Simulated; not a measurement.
**Strain response of TiCo3**

Level of theory: DFT PBE, scalar-relativistic, plane waves, PAW. Settings: 420 eV cutoff, 14×14×14 k-mesh, Gaussian smearing of 0.10 eV, collinear spin.

Reference structure (relaxed):

```
CELL_PARAMETERS angstrom
3.60473 0.00000 0.00000
0.00000 3.60473 0.00000
0.00000 0.00000 3.60473
ATOMIC_POSITIONS crystal
Ti 0.00000 0.00000 0.00000
Co 0.00000 0.50000 0.50000
Co 0.50000 0.00000 0.50000
Co 0.50000 0.50000 0.00000
```

Deformation: biaxial strain in the a-b plane, with the length and tilt of c and the atoms relaxed, all within the symmetry that the strain leaves. Energies are extrapolated to zero smearing. Stress is positive in compression, on the Cartesian axes of the cell above. On this cell's mesh the reference holds a stress of up to 0.14 GPa.

Strains computed: -3.0, -2.0, -1.0, +1.0, +2.0, +3.0 %.

At which strain does the energy stand 12.4 meV/atom over the relaxed crystal with σxx = -4.99, σyy = -4.99, σzz = 0.00 GPa?

+3.0 %.

Cost: 7 runs of about 19 core-minutes in all, on AMD EPYC 9R45 (Zen 5) (shared hosts).